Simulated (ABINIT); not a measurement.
ZrS:

```xyz
2
Lattice="0.0000 2.6250 2.6250 2.6250 0.0000 2.6250 2.6250 2.6250 0.0000" Properties=species:S:1:pos:R:3 pbc="T T T"
Zr    0.0000    0.0000    0.0000
S     2.6250    2.6250    2.6250
```

Base run:

| Property | Result |
| --- | --- |
| Program | ABINIT 10.8.3 (patched build) |
| Functional | PBEsol |
| Potentials or basis | JTH PAW PBE v2.0 |
| Cutoff | 544 eV |
| k mesh | 9 × 9 × 9 |
| Occupations | fermi-dirac, width 0.05 eV |
| Spin | no spin polarisation |

Its results: band gap on the k mesh none (metal or under the smearing width); pressure -6.7 GPa.

Q: After a change of settings the same cell gave: band gap on the k mesh none (metal or under the smearing width); pressure -7.2 GPa. Which change was it?
A. k mesh from 9 × 9 × 9 to 5 × 5 × 5
B. functional from PBEsol to LDA; potentials or basis from JTH PAW PBE v2.0 to PseudoDojo NC SR LDA v0.4.1 standard; cutoff from 544 eV to 952 eV
C. functional from PBEsol to BLYP
D. functional from PBEsol to LDA; potentials or basis from JTH PAW PBE v2.0 to PseudoDojo NC SR LDA v0.4 stringent; cutoff from 544 eV to 952 eV

A: A.

Caveats: some runs use coarse meshes; the PAW data sets were made with another functional, which shifts forces and pressure a little.

Time and hardware: 10 timed runs behind this (inputs of 2 atoms) took 10 s to 2.6 min of wall time each (median 59 s), on one thread of Arm Neoverse V1 or Arm Neoverse V2. Of these: PBEsol single point, 10 s; LDA band structure (2 runs), 99 s to 2.6 min each. Launch command: `abinit run.abi > log 2>&1`. Each time covers all that its run computed. The hosts were shared, so the times are rough.
